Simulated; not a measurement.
Cu₃Pd, DFT, PBEsol, all-electron PAW with datasets made for the crystal, scalar-relativistic, run on 1 thread of Intel(R) Xeon(R) 6975P-C (Granite Rapids) on a shared host.

The cell comes from COD entry 1525112, which wasn't checked; take it as a given geometry. The listed cell was then made from it by scaling, straining or moving an atom.

Command: `dft run input.yaml --threads 1 --pin off --max-ram 4096MiB --backend cpu --events-out ev --progress --plain --runs-dir out`

```yaml
crystal:
  lattice:
    - [3.697, -0.018485, -0.018485]
    - [-0.018485, 3.697, -0.018485]
    - [-0.018295, -0.018295, 3.659]
  atoms:
    - { symbol: Cu, position: [0.0, 0.5, 0.5] }
    - { symbol: Cu, position: [0.5, 0.0, 0.5] }
    - { symbol: Cu, position: [0.5, 0.5, 0.0] }
    - { symbol: Pd, position: [0.0, 0.0, 0.0] }
kpoints:
  mp_grid: { grid: [11, 11, 11] }
scf:
  occupations: { method: fermi_dirac, width: 0.05 }
hamiltonian:
  xc: pbesol
  pseudopotentials: { kind: all_electron, datasets: crystal }
output:
  forces: true
  stress: true
  eigenvalues: true
  efg: { contact_densities: true }
```

Q: How large is the problem that the program sets up?

A: 366 irreducible k-points, 609 plane waves at Γ, 26 bands.

Q: Estimate the wall time and the peak memory.

A: 85 s of wall time for 14 SCF iterations, with a peak of 1.9 GiB. Times on shared machines scatter by tens of per cent.

Q: And the same cell and mesh by frozen-core PAW, asked for forces, stress, eigenvalues, efg, on the same hardware?

A: 21 s, peak memory 0.87 GiB.
